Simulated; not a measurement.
LiF (Griceite):

```xyz
2
Lattice="0.0000 2.0140 2.0140 2.0140 0.0000 2.0140 2.0140 2.0140 0.0000" Properties=species:S:1:pos:R:3 pbc="T T T"
F     2.0140    2.0140    2.0140
Li    0.0000    0.0000    0.0000
```

Base run:

| Quantity | Value |
| --- | --- |
| Program | unnamed code |
| Functional | r2SCAN |
| Potentials or basis | all-electron LAPW, scalar-relativistic |
| Cutoff | 288 eV (chosen from the basis error) |
| Basis error allowed | 0.001 eV/atom |
| k mesh | 11 × 11 × 11 |
| Occupations | fermi-dirac, width 0.05 eV |
| Spin | no spin polarisation |

Its results: band gap on the k mesh 10.06 eV, direct; pressure -2.1 GPa.

**Question.** The run is repeated on the same cell with these changes: functional from r2SCAN to PBEsol. What comes out?

**Answer.** Band gap on the k mesh 8.90 eV, direct; pressure -1.2 GPa.

r2SCAN gives the wider gap, since meta-GGAs in the generalised Kohn-Sham scheme recover part of the derivative discontinuity.

Wall times with 2 atoms in the input: PBEsol band structure, 4.5 s; r2SCAN band structure, 7.9 s. They ran on one thread of AMD EPYC 7R43 (Zen 3). This isn't a like-for-like benchmark. The hosts were shared, so the times are rough. The program was a development build.
